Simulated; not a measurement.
**TiPd (Pm-3m), a sublattice moved along a line**

Theory: DFT LDA, scalar-relativistic, plane waves, PAW. The runs took a 420 eV cutoff, a Γ-centred 16×16×16 mesh and Gaussian smearing (0.15 eV). No spin polarisation. Energies are free energies at this smearing, counted from the undisturbed cell; pressure is positive in compression.

Zero of the scan (as given, not relaxed at this level; it stands at -11.6 GPa, and it needn't be the usual structure):

```
Ti Pd
1.0
     3.18000    0.00000    0.00000
     0.00000    3.18000    0.00000
     0.00000    0.00000    3.18000
Ti Pd
1 1
Direct
  0.50000 0.50000 0.50000
  0.00000 0.00000 0.00000
```

Every Ti atom is moved by x along the Cartesian unit vector (-0.577, -0.577, -0.577); the cell and all other atoms stay fixed. The cell is metallic on the mesh throughout. At -12 GPa the given cell is far from its own equilibrium, so these figures belong to a strongly strained crystal.

Question: Over the sampled range (-0.1000 to 0.0875), is the undisturbed cell the lowest point?

Answer: Yes, every other sampled point lies higher.

The scan:

```
  x (Å)  ΔE (meV/cell)
-0.1000           11.6
-0.0500            2.9
 0.0000            0.0
 0.0250            0.7
 0.0625            4.5
 0.0750            6.5
 0.0875            8.9
```

Cost: 7 of the runs behind this (LDA single point; inputs of 2 atoms) needed 3 to 15 s of wall time each (median 12 s), on one thread (processor not recorded). The program was a development build.
